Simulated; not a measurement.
# MgS: a relaxation

The task is a relaxation on MgS. The structure is shown as the input types it.

Program: an electronic-structure code. Level of theory: DFT PBE, scalar-relativistic, plane waves, PAW; settings changed (as first typed). These are calculated values, not measurements.

3 further runs of the same task are left out: 3 set aside as unsound or not needed.

### Step 1. The starting structure

Symmetry: Fm-3m, No. 225, cubic system. The conventional cell has a = 5.209 Å, b = 5.209 Å, c = 5.209 Å, α = 90.00°, β = 90.00°, γ = 90.00°. Mg (site symmetry m-3m) has 6 S at 2.60 Å as nearest neighbours. Around S (site symmetry m-3m) lie 6 Mg at 2.60 Å.

As a file:

```cif
data_structure
_symmetry_space_group_name_H-M 'Fm-3m'
_symmetry_Int_Tables_number 225
_cell_length_a 5.2088
_cell_length_b 5.2088
_cell_length_c 5.2088
_cell_angle_alpha 90.000
_cell_angle_beta 90.000
_cell_angle_gamma 90.000
_cell_volume 141.32
loop_
_atom_site_label
_atom_site_type_symbol
_atom_site_symmetry_multiplicity
_atom_site_Wyckoff_symbol
_atom_site_fract_x
_atom_site_fract_y
_atom_site_fract_z
_atom_site_occupancy
Mg1 Mg 4 a 0.00000 0.00000 0.00000 1
S1 S 4 b 0.50000 0.00000 0.00000 1
```

### Step 2. The calculation

The input, input.yaml:

```yaml
crystal:
  lattice:
    - [0.0, 2.6043975556, 2.6043975556]
    - [2.6043975556, 0.0, 2.6043975556]
    - [2.6043975556, 2.6043975556, 0.0]
  atoms:
    - { symbol: Mg, position: [0.0, 0.0, 0.0] }
    - { symbol: S, position: [0.5, 0.5, 0.5] }
basis:
  ecutwfc: 420
kpoints:
  mp_grid: { grid: [8, 8, 8] }
hamiltonian:
  xc: pbe
scf:
  occupations: { method: gaussian, width: 0.02 }
  mixing: { algorithm: anderson, beta: 0.95, ndim: 1, preconditioner: none }
  max_iter: 60
output:
  forces: true
  eigenvalues: true
  stress: true
relax:
  adjacent_minimum: "off"
  f_tol: 0.005
  max_steps: 80
  cell: { stress_tol: 0.05 }
```

Started as:

```
$ dft run input.yaml --threads 8 --pin off --max-ram 14336MiB --backend cpu --events-out ev --progress --plain --runs-dir out
```

The log of the run:

```text
Warning: RAYON_NUM_THREADS=8 ignored (pool sized by the plan → 8); use --threads N
The last accepted step is kept in <dir> (removed where the run ends without a failure and the disk answers)
Engine: dft, aarch64-unknown-linux-gnu
Pseudopotentials: kind: paw
Pseudopotential: Mg, paw, valence charge 10, recommended cutoff 420 eV (normal), Mg.paw
Pseudopotential: S, paw, valence charge 6, recommended cutoff 420 eV (normal), S.paw
Functional definition: PBE
  parameter kappa = 0.804
  parameter beta = 0.06672455060314922
  exchange = pbe_x(kappa = kappa, mu = beta*pi^2/3)
  correlation = pbe_c(beta = beta)
Crystal: 2 atoms, lattice volume = 35.331 Å³
Basis set: ecut = 420 eV, 701 PW (Γ), exchange–correlation on 50×50×50 points (8 copies of the dense FFT grid, shifted against one another)
Bands: 12, of which v1, the nominal top of the filled ones, is band 8 counted from 1 (7 counted from 0)
Symmetry: 48 space group operations
Space group: Fm-3m (ITA 225), of the structure as read, at distance tolerance 3.3e-5 Å
k-points: 29 of 512
Non-local potential: Mg, projectors of the file, l = 0: 3, l = 1: 2, l = 2: 1
Non-local potential: S, projectors of the file, l = 0: 2, l = 1: 2, l = 2: 2
PAW form: soft (Blöchl's): semilocal exchange-correlation on the pseudo side does not see the compensation charge
PAW one-centre angular grid: Mg, 110 points (default); XC on 64 Gauss nodes
PAW one-centre angular grid: S, 110 points (default); XC on 64 Gauss nodes
Initial density: superposition of atomic densities (neutral atoms: chi_scale 0, normalization atom), corrected by the library's trained network
Initial wavefunctions: pseudopotential atomic-orbital guess
Functional: x = pbe(κ = 0.804, μ = 0.2195149727645171), c = pbe(β = 0.06672455060314922)
SCF iter   1: F=—  HF=-2828.747573 eV  |F-HF|=—  |Δ(HF+E_count)|=         —  Δρ=4.24e-4  dr2=4.94e-5  ethr=1.77e-3  ⟨swp⟩=7.4  Hψ=2183  notcnv=0
SCF iter   2: F=—  HF=-2828.747549 eV  |F-HF|=—  |Δ(HF+E_count)|=   2.36e-5  Δρ=1.20e-4  dr2=4.00e-6  ethr=3.09e-7  ⟨swp⟩=3.0  Hψ=954  notcnv=0
SCF iter   3: F=—  HF=-2828.747550 eV  |F-HF|=—  |Δ(HF+E_count)|=   3.39e-7  Δρ=6.48e-5  dr2=1.70e-6  ethr=2.50e-8  ⟨swp⟩=2.0  Hψ=580  notcnv=0
SCF iter   4: F=—  HF=-2828.747549 eV  |F-HF|=—  |Δ(HF+E_count)|=   1.82e-7  Δρ=5.29e-5  dr2=1.46e-6  ethr=1.06e-8  ⟨swp⟩=2.1  Hψ=548  notcnv=0
SCF iter   5: F=—  HF=-2828.747549 eV  |F-HF|=—  |Δ(HF+E_count)|=   5.01e-8  Δρ=5.00e-5  dr2=1.36e-6  ethr=9.12e-9  ⟨swp⟩=2.0  Hψ=464  notcnv=0
SCF iter   6: F=—  HF=-2828.747549 eV  |F-HF|=—  |Δ(HF+E_count)|=   1.46e-8  Δρ=4.90e-5  dr2=1.32e-6  ethr=8.50e-9  ⟨swp⟩=2.0  Hψ=464  notcnv=0
SCF iter   7: F=—  HF=-2828.747549 eV  |F-HF|=—  |Δ(HF+E_count)|=   7.34e-9  Δρ=4.85e-5  dr2=1.29e-6  ethr=8.23e-9  ⟨swp⟩=2.0  Hψ=464  notcnv=0
SCF iter   8: F=—  HF=-2828.747549 eV  |F-HF|=—  |Δ(HF+E_count)|=   6.19e-9  Δρ=4.82e-5  dr2=1.27e-6  ethr=8.07e-9  ⟨swp⟩=2.0  Hψ=464  notcnv=0
SCF iter   9: F=—  HF=-2828.747549 eV  |F-HF|=—  |Δ(HF+E_count)|=   5.82e-9  Δρ=4.79e-5  dr2=1.26e-6  ethr=7.95e-9  ⟨swp⟩=2.0  Hψ=464  notcnv=0
SCF iter  10: F=—  HF=-2828.747549 eV  |F-HF|=—  |Δ(HF+E_count)|=   5.80e-9  Δρ=4.76e-5  dr2=1.24e-6  ethr=7.85e-9  ⟨swp⟩=2.0  Hψ=464  notcnv=0
SCF iter  11: F=—  HF=-2828.747549 eV  |F-HF|=—  |Δ(HF+E_count)|=   5.62e-9  Δρ=4.73e-5  dr2=1.22e-6  ethr=7.75e-9  ⟨swp⟩=2.0  Hψ=464  notcnv=0
SCF iter  12: F=—  HF=-2828.747549 eV  |F-HF|=—  |Δ(HF+E_count)|=   5.65e-9  Δρ=4.70e-5  dr2=1.21e-6  ethr=7.65e-9  ⟨swp⟩=2.0  Hψ=464  notcnv=0
SCF iter  13: F=—  HF=-2828.747549 eV  |F-HF|=—  |Δ(HF+E_count)|=   5.39e-9  Δρ=4.67e-5  dr2=1.19e-6  ethr=7.56e-9  ⟨swp⟩=2.0  Hψ=464  notcnv=0
SCF iter  14: F=—  HF=-2828.747549 eV  |F-HF|=—  |Δ(HF+E_count)|=   5.66e-9  Δρ=4.64e-5  dr2=1.18e-6  ethr=7.47e-9  ⟨swp⟩=2.0  Hψ=464  notcnv=0
SCF iter  15: F=—  HF=-2828.747549 eV  |F-HF|=—  |Δ(HF+E_count)|=   5.37e-9  Δρ=4.61e-5  dr2=1.17e-6  ethr=7.38e-9  ⟨swp⟩=2.0  Hψ=464  notcnv=0
SCF iter  16: F=—  HF=-2828.747549 eV  |F-HF|=—  |Δ(HF+E_count)|=   5.57e-9  Δρ=4.58e-5  dr2=1.15e-6  ethr=7.28e-9  ⟨swp⟩=2.0  Hψ=464  notcnv=0
SCF iter  17: F=—  HF=-2828.747549 eV  |F-HF|=—  |Δ(HF+E_count)|=   5.29e-9  Δρ=4.56e-5  dr2=1.14e-6  ethr=7.20e-9  ⟨swp⟩=2.0  Hψ=464  notcnv=0
SCF iter  18: F=—  HF=-2828.747549 eV  |F-HF|=—  |Δ(HF+E_count)|=   5.27e-9  Δρ=4.53e-5  dr2=1.12e-6  ethr=7.11e-9  ⟨swp⟩=2.0  Hψ=464  notcnv=0
SCF iter  19: F=—  HF=-2828.747549 eV  |F-HF|=—  |Δ(HF+E_count)|=   5.03e-9  Δρ=4.50e-5  dr2=1.11e-6  ethr=7.02e-9  ⟨swp⟩=2.0  Hψ=464  notcnv=0
SCF iter  20: F=—  HF=-2828.747549 eV  |F-HF|=—  |Δ(HF+E_count)|=   5.11e-9  Δρ=4.47e-5  dr2=1.10e-6  ethr=6.94e-9  ⟨swp⟩=2.0  Hψ=464  notcnv=0
SCF iter  21: F=—  HF=-2828.747549 eV  |F-HF|=—  |Δ(HF+E_count)|=   5.03e-9  Δρ=4.45e-5  dr2=1.08e-6  ethr=6.85e-9  ⟨swp⟩=2.0  Hψ=464  notcnv=0
SCF iter  22: F=—  HF=-2828.747549 eV  |F-HF|=—  |Δ(HF+E_count)|=   5.04e-9  Δρ=4.42e-5  dr2=1.07e-6  ethr=6.77e-9  ⟨swp⟩=2.0  Hψ=464  notcnv=0
SCF iter  23: F=—  HF=-2828.747549 eV  |F-HF|=—  |Δ(HF+E_count)|=   4.88e-9  Δρ=4.39e-5  dr2=1.06e-6  ethr=6.69e-9  ⟨swp⟩=2.0  Hψ=464  notcnv=0
SCF iter  24: F=—  HF=-2828.747549 eV  |F-HF|=—  |Δ(HF+E_count)|=   4.83e-9  Δρ=4.37e-5  dr2=1.04e-6  ethr=6.61e-9  ⟨swp⟩=2.0  Hψ=464  notcnv=0
SCF iter  25: F=—  HF=-2828.747549 eV  |F-HF|=—  |Δ(HF+E_count)|=   4.88e-9  Δρ=4.34e-5  dr2=1.03e-6  ethr=6.53e-9  ⟨swp⟩=2.0  Hψ=464  notcnv=0
SCF iter  26: F=—  HF=-2828.747549 eV  |F-HF|=—  |Δ(HF+E_count)|=   4.86e-9  Δρ=4.31e-5  dr2=1.02e-6  ethr=6.45e-9  ⟨swp⟩=2.0  Hψ=464  notcnv=0
SCF iter  27: F=—  HF=-2828.747549 eV  |F-HF|=—  |Δ(HF+E_count)|=   4.64e-9  Δρ=4.29e-5  dr2=1.01e-6  ethr=6.37e-9  ⟨swp⟩=2.0  Hψ=464  notcnv=0
SCF iter  28: F=—  HF=-2828.747549 eV  |F-HF|=—  |Δ(HF+E_count)|=   4.65e-9  Δρ=4.26e-5  dr2=9.95e-7  ethr=6.29e-9  ⟨swp⟩=2.0  Hψ=464  notcnv=0
SCF iter  29: F=—  HF=-2828.747549 eV  |F-HF|=—  |Δ(HF+E_count)|=   4.52e-9  Δρ=4.24e-5  dr2=9.83e-7  ethr=6.22e-9  ⟨swp⟩=2.0  Hψ=464  notcnv=0
SCF iter  30: F=—  HF=-2828.747549 eV  |F-HF|=—  |Δ(HF+E_count)|=   4.57e-9  Δρ=4.21e-5  dr2=9.71e-7  ethr=6.14e-9  ⟨swp⟩=2.0  Hψ=464  notcnv=0
SCF iter  31: F=—  HF=-2828.747549 eV  |F-HF|=—  |Δ(HF+E_count)|=   3.76e-9  Δρ=4.18e-5  dr2=9.59e-7  ethr=6.07e-9  ⟨swp⟩=1.0  Hψ=945  notcnv=0
Mixer restart at iter 31: flushing history
iteration 31: the SCF's residuals had fallen too slowly under its mixing. It goes on by minimising its free energy, and can end on another state than longer mixing would; under `scf.algorithm: density_mixing` no SCF does so, but by `scf.convergence.dm_fallback`
SCF iter  32: F=—  HF=-2828.747549 eV  |F-HF|=—  |Δ(HF+E_count)|=   3.04e-7  Δρ=1.80e-5  dr2=1.53e-7  ethr=5.99e-9  ⟨swp⟩=1.0  Hψ=2178  notcnv=0
SCF iter  33: F=-2828.747549 eV  HF=-2828.747549 eV  |F-HF|=2.73e-12  |Δ(HF+E_count)|=   5.84e-8  Δρ=1.50e-7  dr2=4.80e-12  ethr=6.25e-10  ⟨swp⟩=2.3  Hψ=939  notcnv=0
SCF iter  34: F=-2828.747549 eV  HF=-2828.747549 eV  |F-HF|=2.73e-12  |Δ(HF+E_count)|=  9.09e-13  Δρ=1.51e-7  dr2=4.89e-12  ethr=1.00e-12  ⟨swp⟩=1.0  Hψ=999  notcnv=0
SCF 1 converged in 34 iterations: F = -2828.747549 eV  dr2 = 4.89e-12
relax step   1: F+E_penalty+E_count = -2828.74754887 eV  Δ(F+E_penalty+E_count) = +0.000e0 eV  max|allowed force component| = 1.920e-29 eV/Å  Δτ_max = 0.0000 Å  P = +0.916 GPa  Ω = 35.331 Å³  (34 SCF iters, dr2 threshold 1.00e-7 eV, accepted)
[... 42 lines left out ...]
relax step   2: F+E_penalty+E_count = -2828.74872478 eV  Δ(F+E_penalty+E_count) = -1.176e-3 eV  max|allowed force component| = 1.499e-29 eV/Å  Δτ_max = 0.0000 Å  P = +0.140 GPa  Ω = 35.693 Å³  energy of the carried Pulay correction = -9.650e-6 eV  (34 SCF iters, dr2 threshold 2.00e-7 eV, accepted)
[... 6 lines left out ...]
relax step   3: F+E_penalty+E_count = -2828.74875249 eV  Δ(F+E_penalty+E_count) = -2.771e-5 eV  max|allowed force component| = 1.570e-30 eV/Å  Δτ_max = 0.0000 Å  P = +0.003 GPa  Ω = 35.759 Å³  energy of the carried Pulay correction = -1.141e-5 eV  (3 SCF iters, dr2 threshold 4.92e-8 eV, accepted)
[... 40 lines left out ...]
relax step   4: F+E_penalty+E_count = -2828.74876254 eV  Δ(F+E_penalty+E_count) = -1.005e-5 eV  max|allowed force component| = 1.236e-29 eV/Å  Δτ_max = 0.0000 Å  P = +0.002 GPa  Ω = 35.759 Å³  stress off target by 2.18e-3 GPa  SCF on the basis re-selected at this cell (its energy is not comparable with the rows above)  (34 SCF iters)
basis re-selected at this cell: Δ(F+E_penalty+E_count) = -1.005e-5 eV, ΔP = -0.000 GPa vs the last step (what re-selecting the basis moved, of the pressure what is left beyond the Pulay correction that the steps carried, after the strain that the cell walked since its last selection, with what the two solves' SCF thresholds leave and, on support functions, any second-order correction that the steps lacked; it is no measure of the basis error at this ecutwfc). This SCF's stress stands 2.18e-3 GPa from its target on what of the cell is left free (relax.cell.stress_tol is 5.00e-2 GPa) and its largest allowed force component is 1.24e-29 eV/Å (relax.f_tol is 5.00e-3 eV/Å): within both
SCF converged after 34 iterations
Free energy (F): -2828.748763 eV
Harris-Foulkes:  -2828.748763 eV  (|F-HF|=4.55e-13)
Internal energy: -2828.748763 eV  (E = F + TS)
E sigma→0 (E₀):  -2828.748763 eV
Fermi energy:    7.593193 eV
--- Per-component energies (eV) ---
  E_band       = -334.532613
  E_kinetic    = 184.898964
  E_local      = -1673.502715  (includes V_loc(G=0)·N_el)
  E_nonlocal   = 123.390049
  E_hartree    = 595.617191
  E_xc         = -127.571336
  E_vxc        = -126.804040  (∫ρ·V_xc dr)
  E_paw        = -893.121054  (= ΣΔE_a)
  E_vpaw       = -33.749260  (= ΣTr[D̂ρ^β])
  E_aug_tail   = -0.000001  (compensation charges beyond the density's cutoff)
  E_ewald      = -1038.459859
  E_smearing   = -0.000000  (= −TS)
  E_closure    = -0.000000  (closes the sum)
  Σ components = -2828.748763   (vs F -2828.748763, Δ=0.00e0)
--- Forces (eV/Å), atoms counted from 1 ---
  atom   1  Mg    -0.00000000     0.00000000     0.00000000
  atom   2  S      0.00000000    -0.00000000     0.00000000
  max |Σ_I F_I| component: 1.95e-29 eV/Å
--- Stress (GPa, compression-positive) ---
        0.002180      -0.000000      -0.000000
       -0.000000       0.002180      -0.000000
       -0.000000      -0.000000       0.002180
  P = ⅓ Tr σ = 0.0022 GPa (0.022 kbar)
--- Band table (eV; the first three rows and the last of 29) ---
  k-point 0: bands = ["-68.5379", "-35.2895", "-35.2895", "-35.2895", "-6.3658", "6.2145", "6.2145", "6.2145", "9.8180", "14.1401", "14.1401", "14.1401"]
  k-point 1: bands = ["-68.5378", "-35.2904", "-35.2896", "-35.2896", "-6.2176", "5.1787", "6.1167", "6.1167", "10.6242", "13.8202", "14.3793", "14.3793"]
  k-point 2: bands = ["-68.5377", "-35.2925", "-35.2899", "-35.2899", "-5.8176", "3.4491", "5.9028", "5.9028", "11.1191", "13.9915", "13.9915", "14.4220"]
  k-point 28: bands = ["-68.5375", "-35.2934", "-35.2934", "-35.2919", "-4.6956", "3.0595", "3.0595", "3.9033", "11.4071", "14.1238", "14.1238", "14.2158"]
--- Relaxed structure (3 steps of the walk, 3 accepted, 1 SCFs on fresh bases) ---
  F+E_penalty+E_count = -2828.74876254 eV   max|allowed force component| = 1.236e-29 eV/Å   (the final SCF, on the basis selected at the relaxed cell)
  cell:  # Å, volume = 35.7589 Å³
    - [-1.885287652171368e-33, 2.614878369504076, 2.614878369504076]
    - [2.614878369504076, -2.8788905825236272e-33, 2.614878369504076]
    - [2.614878369504076, 2.614878369504076, -1.8088624556155534e-33]
  atoms:
    - { symbol: Mg, position: [5.777277612184026e-37, -5.295837811176973e-37, -5.295837811277683e-37] }
    - { symbol: S, position: [0.5, 0.5, 0.5] }
```

Caution: the run may have ended on a state that is not the lowest.

It took 2.7 s on 8 threads of Arm Neoverse V1, shared host; peak memory 0.31 GiB.

### Step 3. Checking the result

The program finished normally, with warnings (minimisation begun). That alone doesn't make the input a sound one.

In the input, scf.mixing.algorithm is anderson; scf.mixing.beta is 0.95; scf.mixing.ndim is 1; scf.mixing.preconditioner is none. What could go wrong: mixing too aggressive. The program gave up mixing and finished by direct minimisation, so the setting itself did not converge. Several mixing settings were changed at once, so this run can't tell how much each is to blame.

To check: delete scf.mixing.algorithm, scf.mixing.beta, scf.mixing.ndim and scf.mixing.preconditioner (the default then holds).

### Step 4. A check with that setting changed

Besides the cure, the input differs in scf.max_iter.

input.yaml, as its differences from that of step 2:

```diff
@@ -16,8 +16,6 @@
   occupations: { method: gaussian, width: 0.02 }
-  mixing: { algorithm: anderson, beta: 0.95, ndim: 1, preconditioner: none }
-  max_iter: 60
 output:
   forces: true
+  stress: true
   eigenvalues: true
-  stress: true
 relax:
```

Started as:

```
$ dft run input.yaml --threads 8 --pin off --max-ram 14336MiB --backend cpu --events-out ev --progress --plain --runs-dir out
```

Excerpt of the output:

```text
[...]
Basis set: ecut = 420 eV, 701 PW (Γ), exchange–correlation on 50×50×50 points (8 copies of the dense FFT grid, shifted against one another)
[...]
k-points: 29 of 512
[...]
SCF iter   1: F=—  HF=-2828.747573 eV  |F-HF|=—  |Δ(HF+E_count)|=         —  Δρ=4.24e-4  dr2=4.94e-5  ethr=1.77e-3  ⟨swp⟩=7.4  Hψ=2183  notcnv=0
preconditioner: auto → none  [insulator: Δε(μ)=2.775 eV  Ē_g=11.732 eV  σ=0.020 eV  W_gap=1.00  n_scr=8 (ndim 8)  ℏωp=17.7 eV  f_vac=0.000  D(μ)=0.00/eV (n_scr^D=0)  ε∞_Penn≈3.3]
SCF iter   2: F=—  HF=-2828.747527 eV  |F-HF|=—  |Δ(HF+E_count)|=   4.55e-5  Δρ=2.92e-4  dr2=3.78e-5  ethr=3.09e-7  ⟨swp⟩=3.0  Hψ=920  notcnv=0
[...]
relax step   1: F+E_penalty+E_count = -2828.74754887 eV  Δ(F+E_penalty+E_count) = +0.000e0 eV  max|allowed force component| = 2.317e-30 eV/Å  Δτ_max = 0.0000 Å  P = +0.916 GPa  Ω = 35.331 Å³  (6 SCF iters, dr2 threshold 1.00e-7 eV, accepted)
[...]
Basis set: ecut = 420 eV, 725 PW (Γ), exchange–correlation on 50×50×50 points (8 copies of the dense FFT grid, shifted against one another)
[...]
relax step   2: F+E_penalty+E_count = -2828.74872478 eV  Δ(F+E_penalty+E_count) = -1.176e-3 eV  max|allowed force component| = 2.383e-30 eV/Å  Δτ_max = 0.0000 Å  P = +0.140 GPa  Ω = 35.693 Å³  energy of the carried Pulay correction = -9.650e-6 eV  (4 SCF iters
[...]
relax step   3: F+E_penalty+E_count = -2828.74875250 eV  Δ(F+E_penalty+E_count) = -2.772e-5 eV  max|allowed force component| = 1.791e-30 eV/Å  Δτ_max = 0.0000 Å  P = +0.003 GPa  Ω = 35.759 Å³  energy of the carried Pulay correction = -1.140e-5 eV  (3 SCF iters
[...]
SCF iter   4: F=—  HF=-2828.748763 eV  |F-HF|=—  |Δ(HF+E_count)|=   1.41e-7  Δρ=5.09e-7  dr2=3.07e-11  ethr=5.09e-12  ⟨swp⟩=2.0  Hψ=580  notcnv=0
SCF iter   5: F=-2828.748763 eV  HF=-2828.748763 eV  |F-HF|=3.18e-12  |Δ(HF+E_count)|=  3.18e-11  Δρ=1.44e-7  dr2=2.48e-12  ethr=1.00e-12  ⟨swp⟩=5.0  Hψ=1265  notcnv=0
[...]
relax step   4: F+E_penalty+E_count = -2828.74876254 eV  Δ(F+E_penalty+E_count) = -1.003e-5 eV  max|allowed force component| = 1.923e-30 eV/Å  Δτ_max = 0.0000 Å  P = +0.002 GPa  Ω = 35.759 Å³  stress off target by 2.26e-3 GPa  SCF on the basis re-selected at t
[...]
SCF converged after 5 iterations
Free energy (F): -2828.748763 eV
[...]
E sigma→0 (E₀):  -2828.748763 eV
Fermi energy:    7.593206 eV
[...]
  P = ⅓ Tr σ = 0.0023 GPa (0.023 kbar)
[...]
--- Relaxed structure (3 steps of the walk, 3 accepted, 1 SCFs on fresh bases) ---
[...]
```

Run time: 0.97 s. Hardware: 8 threads of Arm Neoverse V1, shared host; peak memory 0.31 GiB.

| run | ending | energy change | pressure (GPa) | gap (eV) | force (eV/Å) | cycles | time |
| --- | --- | --- | --- | --- | --- | --- | --- |
| first try | converged | 0.0 meV/atom | 0.0 | 2.76 | 0.00 | - | 2.7 s |
| second try | converged | 0 | 0.0 | 2.76 | 0.00 | - | 0.97 s |

### Step 5. What came out

| quantity | value |
| --- | --- |
| first try | converged |
| setting under test | mixing.algorithm anderson, mixing.beta 0.95, mixing.ndim 1, preconditioner none |
| second try | converged |
| energy (zero set by the potentials) | -2828.7488 eV |
| pressure | 0.00 GPa |
| gap on the mesh | 2.76 eV |
| largest force | 0.000 eV/Å |

**Reading.** Both runs end at the same energy: the doubtful setting did not spoil the result here.

The gaps are Kohn-Sham values of a semilocal functional, not quasiparticle or optical gaps. Such gaps usually fall short of the measured ones.
